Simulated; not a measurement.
Runs of the program on Ta2O5. The structure is monoclinic, space group P2/m (No. 10). The conventional cell has a = 3.841 Å, b = 3.863 Å, c = 6.778 Å, α = 90.00°, β = 105.57°, γ = 90.00°. Around Ta (site symmetry m) lie 5 O at 1.90 to 2.00 Å. O (site symmetry 2/m) has 2 Ta at 1.90 Å as nearest neighbours. O (site symmetry m) is surrounded by 3 Ta at 1.98 to 2.21 Å. O (site symmetry m) is surrounded by 2 Ta at 1.93 Å. The cell comes from a database or a generator and needn't be the stable form of this composition.

| task | level | U | cell | k mesh | cutoff (eV) | points for each segment of the path | hubbard projectors | double counting | gap on the mesh (eV) | pressure (GPa) | relaxed volume (Å³/atom) | largest force (eV/Å) |
| --- | --- | --- | --- | --- | --- | --- | --- | --- | --- | --- | --- | --- |
| relaxation of cell and atoms | r2SCAN | - | relaxed | 7 × 7 × 4 | 500 | - | - | - | 2.74 | 0.0 | 13.79 | - |
| single point | PBE | - | as given | 13 × 12 × 7 | 420 | - | - | - | 2.28 | (a) | - | 0.07 |
| band structure | PBEsol+U | Ta d U = 8 eV | as given | 7 × 7 × 4 | 420 | 10 | ortho-atomic (the default) | fll (the default) | 3.37 | 3.2 | - | 0.27 |
| relaxation of cell and atoms | PBE | - | relaxed | 7 × 7 × 4 | 420 | - | - | - | 2.27 | 0.0 | 14.10 | - |
| single point | PBE | - | as given | 7 × 7 × 4 | 250 | - | - | - | 2.42 | 3.7 | - | (b) |

Alike in all rows: potentials or basis built-in PAW; no spin polarisation; smearing fermi-dirac 0.05 eV.

Q: Estimate the missing entries.

A: (a) 4.2; (b) 0.16.

Caveats: spin-orbit coupling is left out, which moves the levels of the heavy elements; odd divisions of the mesh miss points on the zone boundary, where band edges often lie, so the gap on the mesh can be too wide (some runs); the plane-wave basis is chosen anew once the cell has moved, so the energies of steps on either side of that aren't comparable (some runs); the PAW data sets come from PBE, with cores solved anew for the run's functional, which leaves a small shift of forces and pressure (some runs); the k mesh misses the band edges, so the gap on the mesh is wider than the one along the path (some runs); the pressure holds a Pulay correction of +67.5 GPa for the finite cutoff (some runs); the cutoff lies under the one recommended for these potentials (some runs).

A k mesh can miss the band edges, and the runs leave out spin-orbit coupling on Ta.

Wall-clock times with 7 atoms in the input: PBEsol+U band structure, 8.9 s; PBE single point (2 runs), 1.9 to 18 s each; PBE cell relaxation, 22 s; r2SCAN cell relaxation, 45 s. They ran on 4 threads of Arm Neoverse V2. Launch command: `dft run input.yaml --threads 4 --pin off --max-ram 11264MiB --backend cpu --events-out ev --progress --plain --runs-dir out`. The times give a sense of scale, and aren't a controlled comparison. The hosts were shared with other jobs. The program was a development build.
